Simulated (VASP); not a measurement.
# EuZn2As2 (P-3m1) in VASP: single point with PBE

Aim: the single point of EuZn2As2 with PBE.

All numbers are computed with VASP 6.6.1; they aren't measurements. Logs are shortened: lines on timing, memory, paths and dates and some standing lists are left out, and cuts for length are marked.

### 1 The crystal as given

Symmetry: P-3m1, No. 164, trigonal system. The conventional cell has a = 4.207 Å, b = 4.207 Å, c = 7.088 Å, α = 90.00°, β = 90.00°, γ = 120.00°. Around Eu (site symmetry -3m) lie 6 As at 3.08 Å. As (site symmetry 3m) has 4 Zn at 2.53 to 2.59 Å as nearest neighbours. Zn (site symmetry 3m) is surrounded by 4 As at 2.53 to 2.59 Å.

The cell is a database's computed one.

### 2 Single point, PBE, collinear spin, typed start

File INCAR:

```
SYSTEM = EuZn2As2
PREC = Accurate
ENCUT = 520
EDIFF = 1E-6
ISMEAR = -1
SIGMA = 0.05
LREAL = .False.
LASPH = .True.
NELM = 150
ALGO = Normal
ISIF = 2
LWAVE = .False.
LCHARG = .False.
ISPIN = 2
MAGMOM = 8.5 0 0 0 0
LORBIT = 11
LMAXMIX = 6
GGA = PE
NBANDS = 38
```

File KPOINTS:

```
regular mesh
0
Gamma
  7 7 4
  0 0 0
```

File POSCAR:

```
EuZn2As2
1.0
    4.2070070711      0.0000000000      0.0000000000
   -2.1035035355      3.6433749974      0.0000000000
    0.0000000000      0.0000000000      7.0875974526
Eu As Zn
1 2 2
Direct
    0.0000000000      0.0000000000      0.0000000000
    0.3333333333      0.6666666667      0.2669468700
    0.6666666667      0.3333333333      0.7330531300
    0.3333333333      0.6666666667      0.6324932700
    0.6666666667      0.3333333333      0.3675067300
```

Potentials or basis: VASP PAW PBE potentials, release 64 (Eu, As, Zn).

On the command line:

```bash
$ cat potpaw_PBE.64/Eu/POTCAR potpaw_PBE.64/As/POTCAR potpaw_PBE.64/Zn/POTCAR > POTCAR
$ mpirun -np 1 vasp_std > vasp.out
```

OUTCAR:

```text
SYSTEM = EuZn2As2
   PREC = Accurate
   ENCUT = 520
   EDIFF = 1E-6
   ISMEAR = -1
   LREAL = .False.
   LASPH = .True.
   NELM = 150
   ISIF = 2
   ISPIN = 2
   LORBIT = 11
   GGA = PE

 ion  position               nearest neighbor table
   1  0.000  0.000  0.000-   2 3.08   3 3.08   2 3.08   3 3.08   3 3.08   2 3.08
   2  0.333  0.667  0.267-   5 2.53   5 2.53   5 2.53   4 2.59   1 3.08   1 3.08   1 3.08
   3  0.667  0.333  0.733-   4 2.53   4 2.53   4 2.53   5 2.59   1 3.08   1 3.08   1 3.08
   4  0.333  0.667  0.632-   3 2.53   3 2.53   3 2.53   2 2.59
   5  0.667  0.333  0.368-   2 2.53   2 2.53   2 2.53   3 2.59

  LATTYP: Found a hexagonal cell.
 ALAT       =     4.2070070711
 C/A-ratio  =     1.6847125124

  Lattice vectors:

 A1 = (   4.2070070711,   0.0000000000,   0.0000000000)
 A2 = (  -2.1035035355,   3.6433749974,   0.0000000000)
 A3 = (   0.0000000000,   0.0000000000,   7.0875974526)

Analysis of symmetry for initial positions (statically):
=====================================================================
 Subroutine PRICEL returns:
 Original cell was already a primitive cell.

 Routine SETGRP: Setting up the symmetry group for a
 hexagonal supercell.

 Subroutine GETGRP returns: Found 12 space group operations
 (whereof 12 operations were pure point group operations)
 out of a pool of 24 trial point group operations.

The static configuration has the point symmetry D_3d.

Analysis of symmetry for dynamics (positions and initial velocities):
=====================================================================
 Subroutine PRICEL returns:
 Original cell was already a primitive cell.

 Routine SETGRP: Setting up the symmetry group for a
 hexagonal supercell.

 Subroutine GETGRP returns: Found 12 space group operations
 (whereof 12 operations were pure point group operations)
 out of a pool of 24 trial point group operations.

The dynamic configuration has the point symmetry D_3d.

Analysis of structural, dynamic, and magnetic symmetry:
=====================================================================
 Subroutine PRICEL returns:
 Original cell was already a primitive cell.

 Routine SETGRP: Setting up the symmetry group for a
 hexagonal supercell.

 Subroutine GETGRP returns: Found 12 space group operations
 (whereof 12 operations were pure point group operations)
 out of a pool of 24 trial point group operations.

The overall configuration has the point symmetry D_3d.

 Subroutine INISYM returns: Found 12 space group operations
 (whereof 12 operations are pure point group operations),
 and found     1 'primitive' translations

----------------------------------------------------------------------------------------

                                     Primitive cell

  volume of cell :     108.6366

  direct lattice vectors                    reciprocal lattice vectors
     4.207007071  0.000000000  0.000000000     0.237698673  0.137235393  0.000000000
    -2.103503535  3.643374997  0.000000000     0.000000000  0.274470786  0.000000000
     0.000000000  0.000000000  7.087597453     0.000000000  0.000000000  0.141091534

  length of vectors
     4.207007071  4.207007071  7.087597453     0.274470786  0.274470786  0.141091534

  position of ions in fractional coordinates (direct lattice)
     0.000000000  0.000000000  0.000000000
     0.333333333  0.666666667  0.266946870
     0.666666667  0.333333333  0.733053130
     0.333333333  0.666666667  0.632493270
     0.666666667  0.333333333  0.367506730

  ion indices of the primitive-cell ions
   primitive index   ion index
                 1           1
                 2           2
                 3           3
[... 25 lines left out ...]
 ===========================================

 Found     28 irreducible k-points:

 Following reciprocal coordinates:
            Coordinates               Weight
  0.000000  0.000000  0.000000      1.000000
  0.142857  0.000000  0.000000      6.000000
  0.285714 -0.000000  0.000000      6.000000
  0.428571  0.000000  0.000000      6.000000
  0.142857  0.142857  0.000000      6.000000
  0.285714  0.142857  0.000000     12.000000
[... 16 lines left out ...]
  0.285714 -0.000000  0.500000      6.000000
  0.428571  0.000000  0.500000      6.000000
 [... further k-points ...]
   k-points           NKPTS =     28   k-points in BZ     NKDIM =     28   number of bands    NBANDS=     38
   number of dos      NEDOS =    301   number of ions     NIONS =      5
   total plane-waves  NPLWV =  55296
   dimension x,y,z NGX =    32 NGY =   32 NGZ =   54
   dimension x,y,z NGXF=    64 NGYF=   64 NGZF=  108
   ions per type =               1   2   2
   NGX,Y,Z   is equivalent  to a cutoff of  12.65, 12.65, 12.67 a.u.
   NGXF,Y,Z  is equivalent  to a cutoff of  25.29, 25.29, 25.33 a.u.
 SYSTEM =  EuZn2As2
   PREC   = accura    normal or accurate (medium, high low for compatibility)
   ISTART =      0    job   : 0-new  1-cont  2-samecut
   ICHARG =      2    charge: 1-file 2-atom 10-const
   ISPIN  =      2    spin polarized calculation?
   LNONCOLLINEAR =      F non collinear calculations
   LSORBIT =      F    spin-orbit coupling
   LASPH  =      T    aspherical Exc in radial PAW
   ENCUT  =  520.0 eV  38.22 Ry    6.18 a.u.   7.82  7.82 13.18*2*pi/ulx,y,z
   NELM   =    150;   NELMIN=  2; NELMDL= -5     # of ELM steps
   EDIFF  = 0.1E-05   stopping-criterion for ELM
   LREAL  =      F    real-space projection
   EDIFFG = 0.1E-04   stopping-criterion for IOM
   NSW    =      0    number of steps for IOM
   IBRION =     -1    ionic relax: 0-MD 1-quasi-New 2-CG
   NFREE  =      0    steps in history (QN), initial steepest desc. (CG)
   ISIF   =      2    stress and relaxation
   ISYM   =      2    0-nonsym 1-usesym 2-fastsym
   POTIM  = 0.5000    time-step for ionic-motion
   TEBEG  =    0.0;   TEEND  =   0.0 temperature during run
   PSTRESS=    0.0 pullay stress
   NELECT =      51.0000    total number of electrons
   NUPDOWN=      -1.0000    fix difference up-down
   EMIN   =  10.00;   EMAX   =-10.00  energy-range for DOS
   EFERMI =   0.00;   METHOD = LEGACY
   ISMEAR =    -1;   SIGMA  =   0.05  broadening in eV -4-tet -1-fermi 0-gaus
   EFERMI_NEDOS =   21; number of points for ismear=-14 and -15
   IALGO  =     38    algorithm
   IMIX   =      4    mixing-type and parameters
     AMIX     =   0.40;   BMIX     =  1.00
     AMIX_MAG =   1.60;   BMIX_MAG =  1.00
  volume/ion in A,a.u.               =      21.73       146.62
  Fermi-wavevector in a.u.,A,eV,Ry     =   1.272349  2.404391 22.026082  1.618871
  Thomas-Fermi vector in A             =   2.405232
   LORBIT       =     11    0 simple, 1 ext, 2 COOP (PROOUT), +10 PAW based schemes
   GGA     = PE    functional components
   LHFCALC =     F    Hartree Fock is set to
   AEXX    =    0.0000 exact exchange contribution
   IVDW    =     0    specifies the selected vdW correction
   LEPSILON=     F    determine dielectric tensor
   LRPA    =     F    only Hartree local field effects (RPA)
 spin polarized calculation
  energy-cutoff  :      520.00
  volume of cell :      108.64
 maximum number of plane-waves:      2961
 NGX is ok and might be reduce to    32
   NGX = 15   NGY = 15   NGZ = 27

 number of electron      51.0000019 magnetization       6.9574195

 Free energy of the ion-electron system (eV)
  ---------------------------------------------------
  ext. energy  EPLUGINS =         0.00000000
  ---------------------------------------------------
  free energy    TOTEN  =       -26.41401579 eV

  energy without entropy =      -26.39652922  energy(sigma->0) =      -26.40527250

 E-fermi :   3.9445     XC(G=0): -10.1561

 val. band max:        3.9386934549   @ k =   0.0000   0.1429   0.2500
 cond. band min:       3.9662824718   @ k =   0.4286   0.0000   0.2500
 fundamental gap:      0.0275890169
 Fermi energy:         3.9444872308

 spin component 1

 k-point     1 :       0.0000    0.0000    0.0000
  band No.  band energies     occupation
      1     -37.5160      1.00000
      2     -16.4158      1.00000
      3     -16.2470      1.00000
      4     -16.2470      1.00000
      5      -8.5748      1.00000
      6      -7.3607      1.00000
[... 949 lines left out ...]
     36       8.2779      0.00000
     37       9.4850      0.00000

 [... further k-points ...]

 spin component 2

 k-point     1 :       0.0000    0.0000    0.0000
  band No.  band energies     occupation
      1     -34.4401      1.00000
      2     -14.2484      1.00000
      3     -14.0073      1.00000
      4     -14.0073      1.00000
      5      -8.5615      1.00000
      6      -7.2980      1.00000
[... 949 lines left out ...]
     36       9.2646      0.00000
     37      10.2779      0.00000

 [... further k-points ...]

 [bands above 37 left out]

------------------------ aborting loop because EDIFF is reached ----------------------------------------

  FORCE on cell =-STRESS in cart. coord.  units (eV):
  Direction    XX          YY          ZZ          XY          YZ          ZX
  --------------------------------------------------------------------------------------
  -------------------------------------------------------------------------------------
  Total        1.0800075      1.0800075      0.3282302      0.0000000     -0.0000000      0.0000000
  in kB       15.9279978     15.9279978      4.8407541      0.0000000     -0.0000000      0.0000000
  external PRESSURE =      12.2322499 kB  Pullay stress =       0.0000000 kB

 VOLUME and BASIS-vectors are now :
 -----------------------------------------------------------------------------
  energy-cutoff  :      520.00
  volume of cell :      108.64
      direct lattice vectors                 reciprocal lattice vectors
     4.207007071  0.000000000  0.000000000     0.237698673  0.137235393  0.000000000
    -2.103503535  3.643374997  0.000000000     0.000000000  0.274470786  0.000000000
     0.000000000  0.000000000  7.087597453     0.000000000  0.000000000  0.141091534

 POSITION                                       TOTAL-FORCE (eV/Angst)
 -----------------------------------------------------------------------------------
      0.00000      0.00000      0.00000        -0.000000      0.000000      0.000000
     -0.00000      2.42892      1.89201        -0.000000     -0.000000     -0.208822
      2.10350      1.21446      5.19559         0.000000      0.000000      0.208822
     -0.00000      2.42892      4.48286        -0.000000     -0.000000      0.067428
      2.10350      1.21446      2.60474         0.000000      0.000000     -0.067428
 -----------------------------------------------------------------------------------
    total drift:                               -0.000000      0.000000      0.000000

  FREE ENERGIE OF THE ION-ELECTRON SYSTEM (eV)
  ---------------------------------------------------
  free  energy   TOTEN  =       -26.4140157886 eV

  energy  without entropy=      -26.3965292205  energy(sigma->0) =      -26.40527250

 total charge

# of ion       s       p       d       f       tot
--------------------------------------------------
    1        2.033   5.748   0.347   6.645  14.774
    2        1.204   1.602   0.026   0.000   2.832
    3        1.204   1.602   0.026   0.000   2.832
    4        0.551   0.438   9.758   0.000  10.748
    5        0.551   0.438   9.758   0.000  10.748
--------------------------------------------------
tot          5.545   9.829  19.915   6.645  41.935

 magnetization (x)

# of ion       s       p       d       f       tot
--------------------------------------------------
    1       -0.012  -0.111   0.087   6.612   6.575
    2       -0.003  -0.026   0.004   0.000  -0.026
    3       -0.003  -0.026   0.004   0.000  -0.026
    4        0.001  -0.002   0.001   0.000   0.001
    5        0.001  -0.002   0.001   0.000   0.001
--------------------------------------------------
tot         -0.016  -0.166   0.096   6.612   6.525
```

Wall time 5.2 min (1 thread of Intel Xeon Platinum 8488C (Sapphire Rapids), shared host); peak memory 0.41 GiB.

Results:

* Free energy: -26.4140 eV
* Pressure: 1.2 GPa
* Largest force: 0.209 eV/Å
* Band gap on the k mesh: none (metal or under the smearing width)
* Net moment: 6.96 μB per cell
* Site moments: Eu +6.58; As -0.03; Zn +0.00 μB
* Valence electrons inside the program's atomic spheres: Eu 14.77; As 2.83; Zn 10.75

Forces in eV/Å, atoms in the order of the input:
```
Eu   0.000  0.000  0.000
As   0.000  0.000 -0.209
As   0.000  0.000  0.209
Zn   0.000  0.000  0.067
Zn   0.000  0.000 -0.067
```

Stress tensor (GPa, compression positive):
```
1.59 0.00 0.00
0.00 1.59 0.00
0.00 0.00 0.48
```

Caveat: spin-orbit coupling is left out, which moves the levels of the heavy elements; a cell with one magnetic atom can't hold antiferromagnetic order, which such compounds often take; without U or exact exchange the f levels are misplaced, which can shift volumes. The state reached can hang on the start; a lower one may exist.
